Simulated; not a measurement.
Input deck for the program, then the block of the output on the nuclei.

The cell is an entry of the Crystallography Open Database (COD), atoms as given.

```yaml
crystal:
  lattice:
    - [5.008, 0.0, 0.0]
    - [-2.504, 4.3370552222, 0.0]
    - [0.0, 0.0, 9.642]
  atoms:
    - { symbol: Li, position: [0.3333333333, 0.6666666667, 0.25] }
    - { symbol: Li, position: [0.6666666667, 0.3333333333, 0.75] }
    - { symbol: Ca, position: [0.0, 0.0, 0.0] }
    - { symbol: Ca, position: [0.0, 0.0, 0.5] }
    - { symbol: Al, position: [0.6666666667, 0.3333333333, 0.25] }
    - { symbol: Al, position: [0.3333333333, 0.6666666667, 0.75] }
    - { symbol: F, position: [0.3768, 0.031, 0.1434] }
    - { symbol: F, position: [0.969, 0.3458, 0.1434] }
    - { symbol: F, position: [0.6542, 0.6232, 0.1434] }
    - { symbol: F, position: [0.969, 0.6232, 0.3566] }
    - { symbol: F, position: [0.6542, 0.031, 0.3566] }
    - { symbol: F, position: [0.3768, 0.3458, 0.3566] }
    - { symbol: F, position: [0.6232, 0.969, 0.8566] }
    - { symbol: F, position: [0.031, 0.6542, 0.8566] }
    - { symbol: F, position: [0.3458, 0.3768, 0.8566] }
    - { symbol: F, position: [0.031, 0.3768, 0.6434] }
    - { symbol: F, position: [0.3458, 0.969, 0.6434] }
    - { symbol: F, position: [0.6232, 0.6542, 0.6434] }
kpoints:
  mp_grid: { grid: [6, 6, 3] }
scf:
  occupations: { method: fermi_dirac, width: 0.02 }
hamiltonian:
  xc: pbe
  pseudopotentials: { kind: paw }
output:
  forces: true
  stress: true
  populations: true
  efg:
    quadrupole_moments_barn: { Li: -0.0401, Ca: -0.0408, Al: 0.1466 }
    contact_densities: true
```

```sh
dft run input.yaml --threads 1 --pin off --max-ram 2560MiB --backend cpu --events-out ev --progress --plain --runs-dir out
```

Of the output, the block on the nuclei alone is shown; the set-up, the SCF iterations, energies, forces and stress are cut. One atom of each set with nearly equal values is shown.

```
--- PAW observables at the nuclei: V_zz in 10²¹ V/m², potentials from the cell's mean, atoms counted from 1 ---
  atom   1  Li V_zz =    +0.003903   η = 0.0000   by run symmetry: allowed   C_q = -0.0038 MHz
            electrostatic potential = -168.008371 V   contact ρ = 94.453115 e/Å³
  atom   3  Ca V_zz =    -1.041552   η = 0.0000   by run symmetry: allowed   C_q = +1.0275 MHz
            electrostatic potential = -2212.273992 V   contact ρ = 41252.381391 e/Å³
  atom   5  Al V_zz =    +0.095270   η = 0.0000   by run symmetry: allowed   C_q = +0.3377 MHz
            electrostatic potential = -1225.561183 V   contact ρ = 10077.387598 e/Å³
  atom   7  F  V_zz =    +6.141328   η = 0.4957   by run symmetry: allowed
            electrostatic potential = -735.922705 V   contact ρ = 3125.940649 e/Å³
```

The run took 25 s of wall time (25 s of CPU time) and 0.58 GiB at its peak, on 1 thread of Arm Neoverse V2 (aarch64; 8 cores open to the job, memory cap 2.5 GiB, no GPU), a shared host with a load of 0.7 a core.

The largest force is 0.4 eV/Å, so the atoms aren't at the calculated equilibrium and relaxing them would move these values.
